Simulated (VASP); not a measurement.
# CsPbCl₃, band structure: which settings are enough?

CsPbCl₃, Pm-3m (no. 221), 5 atoms in the cell. RPBE; PAW potentials Pb_d, Cs_sv, Cl (PBE set). VASP 6.6.1.

Wanted: band energies at the path's corners within 0.02 eV; smallest gap over path and mesh within 0.01 eV.

Route: KPOINTS_OPT.

Caution: the series after EDIFF ran at its loose choice, so their scatter is partly unfinished convergence.

Band energies at the path's corners: the two highest filled and two next bands alone, counted from the valence top.

POSCAR:
```
CsPbCl3
1.0
    5.6050000000      0.0000000000      0.0000000000
    0.0000000000      5.6050000000      0.0000000000
    0.0000000000      0.0000000000      5.6050000000
Pb Cs Cl
1 1 3
Direct
    0.5000000000      0.5000000000      0.5000000000
    0.0000000000      0.0000000000      0.0000000000
    0.5000000000      0.0000000000      0.5000000000
    0.0000000000      0.5000000000      0.5000000000
    0.5000000000      0.5000000000      0.0000000000
```

The series start from Plane-wave cutoff (eV): 300; k-point mesh: 3 × 3 × 3; Electronic threshold (eV): 1e-6; Precision mode (PREC): Accurate; Bands in all (NBANDS): 37; Aspherical gradient terms in the spheres (LASPH): yes. Each series keeps the choices made before it, and each single choice may use up half of a tolerance.

## Plane-wave cutoff (eV)

| Plane-wave cutoff (eV) | Band energies at the path's corners, largest deviation (eV) | Smallest gap over path and mesh (eV) |
|---|---|---|
| 210 | 0.033 | 2.066 |
| 260 | 0.007 | 2.075 |
| 300 | 0.003 | 2.075 |
| 340 | 0.002 | 2.074 |
| 420 | 0.001 | 2.074 |
| 520 (reference) | 0.000 | 2.075 |

Chosen: 260, the loosest value from which every tighter one stays within half of the tolerance.

## k-point mesh

| k-point mesh | Band energies at the path's corners, largest deviation (eV) | Smallest gap over path and mesh (eV) | Time (s) |
|---|---|---|---|
| 2 × 2 × 2 | 0.055 | 2.016 | 74 |
| 3 × 3 × 3 | 0.011 | 2.075 | 57 |
| 4 × 4 × 4 | 0.005 | 2.061 | 82 |
| 5 × 5 × 5 (reference) | 0.000 | 2.065 | 80 |

Chosen: 4 × 4 × 4.

The looser choice saves no time here (82 s against 80 s for 5 × 5 × 5).

## Electronic threshold (eV)

| Electronic threshold (eV) | Band energies at the path's corners, largest deviation (eV) | Smallest gap over path and mesh (eV) |
|---|---|---|
| 0.001 | 0.001 | 2.060 |
| 0.0001 | 0.001 | 2.059 |
| 1e-5 | 0.000 | 2.061 |
| 1e-6 | 0.000 | 2.061 |
| 1e-7 (reference) | 0.000 | 2.060 |

Chosen: 0.001.

## Precision mode (PREC)

| Precision mode (PREC) | Band energies at the path's corners, largest deviation (eV) | Smallest gap over path and mesh (eV) |
|---|---|---|
| SingleN | 0.006 | 2.061 |
| Normal | 0.001 | 2.060 |
| Accurate (reference) | 0.000 | 2.060 |

Chosen: SingleN.

## Bands in all (NBANDS)

| Bands in all (NBANDS) | Band energies at the path's corners, largest deviation (eV) | Smallest gap over path and mesh (eV) |
|---|---|---|
| 24 | 0.002 | 2.059 |
| 25 | 0.001 | 2.059 |
| 26 | 0.002 | 2.053 |
| 28 | 0.002 | 2.052 |
| 37 | 0.000 | 2.061 |
| 47 (reference) | 0.000 | 2.061 |

Chosen: 37.

All of these runs have EDIFF = 0.001, as chosen above, so part of the differences may be unfinished self-consistency or another electronic state.

## Aspherical gradient terms in the spheres (LASPH)

| Aspherical gradient terms in the spheres (LASPH) | Band energies at the path's corners, largest deviation (eV) | Smallest gap over path and mesh (eV) | Time (s) |
|---|---|---|---|
| yes | 0.000 | 2.061 | 16 |
| no | 0.006 | 2.064 | 20 |

Chosen: yes; no other choice that stays within half of the tolerance saves 30 % of the time.

Also changed on the way: k points a path segment: from 12 to 5.

## All choices together

| Input | Band energies at the path's corners, largest deviation (eV) | Smallest gap over path and mesh (eV) |
|---|---|---|
| the program's defaults (naive) | 0.018 | 2.082 |
| chosen settings | 0.011 | 2.061 |
| reference settings throughout | 0.000 | 2.066 |

The tolerance is met.

The naive input against the chosen one: 12 points a path segment instead of 5; 3 × 3 × 3 k points instead of 4 × 4 × 4; ISMEAR left to the program instead of 0; SIGMA left to the program instead of 0.03; PREC left to the program instead of SingleN; LASPH left to the program instead of yes; LREAL left to the program instead of no; ALGO left to the program instead of Normal; EDIFF left to the program instead of 0.001.

## The input

INCAR:
```
GGA = RP ; ISMEAR = 0
SIGMA = 0.03 ; LWAVE = False
LCHARG = False ; NBANDS = 37
PREC = SingleN ; LASPH = True
LREAL = False ; ALGO = Normal
EDIFF = 0.001 ; NELM = 120
GGA_COMPAT = False ; ENCUT = 260
EFERMI = MIDGAP
```

KPOINTS:
```
Automatic mesh
0
Gamma
  4 4 4
  0 0 0
```

KPOINTS_OPT:
```
path GXMGRX,MR
5
line-mode
reciprocal
 0.0000000000  0.0000000000  0.0000000000  G
 0.0000000000  0.5000000000  0.0000000000  X

 0.0000000000  0.5000000000  0.0000000000  X
 0.5000000000  0.5000000000  0.0000000000  M

 0.5000000000  0.5000000000  0.0000000000  M
 0.0000000000  0.0000000000  0.0000000000  G

 0.0000000000  0.0000000000  0.0000000000  G
 0.5000000000  0.5000000000  0.5000000000  R

 0.5000000000  0.5000000000  0.5000000000  R
 0.0000000000  0.5000000000  0.0000000000  X

 0.5000000000  0.5000000000  0.0000000000  M
 0.5000000000  0.5000000000  0.5000000000  R
```

Commands:
```
cat potpaw_PBE.64/Pb_d/POTCAR potpaw_PBE.64/Cs_sv/POTCAR potpaw_PBE.64/Cl/POTCAR > POTCAR
mpirun -np 1 vasp_std > vasp.out
```

Limits: RPBE gaps are mostly well below measured ones; spin-orbit coupling is off, though it shifts bands of the heavy elements by a tenth of an eV to more than one; 5 points a segment give these numbers, but are too few to draw the bands.

The chosen input took VASP 6.6.1 16 s on 1 core (AMD EPYC 9R45 (Zen 5)), a shared host.
